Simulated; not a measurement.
ZnNi$_{3}$N at several levels of theory

One geometry, relaxed with PBE, and single points on it; plane waves with PAW potentials, scalar-relativistic unless the row names spin-orbit coupling. Collinear spin, which adds to the cost, in r2SCAN (no moment survived); no spin polarisation in PBE, PBEsol. Meshes are on the primitive cell of 5 atoms. Gaps are the least over mesh and band path; pressure is positive in compression. Smearing is Gaussian, 0.10 eV.

```
Zn Ni N
1.0
     3.76506    0.00000    0.00000
     0.00000    3.76506    0.00000
     0.00000    0.00000    3.76506
Zn Ni N
1 3 1
Direct
  0.00000 0.00000 0.00000
  0.00000 0.50000 0.50000
  0.50000 0.50000 0.00000
  0.50000 0.00000 0.50000
  0.50000 0.50000 0.50000
```

| level | cutoff (eV) | k mesh | gap (eV) | pressure (GPa) | rough cost with bands (core-min) |
| --- | --- | --- | --- | --- | --- |
| PBE | 420 | 10×10×10 | 0 | 0.0 | 1.2 |

Task: What do r2SCAN, PBEsol give on the same cell?

Result:
```csv
level,cutoff (eV),k mesh,gap (eV),pressure (GPa),rough cost with bands (core-min)
r2SCAN,500,10×10×10,0,-6.5,4
PBEsol,420,10×10×10,0,-8.9,1.2
```

Moments started parallel, and an antiferromagnetic order may lie lower.

Hardware used for the timed runs behind this: one thread of Arm Neoverse V1. The hosts were shared with other jobs. The program was a development build.
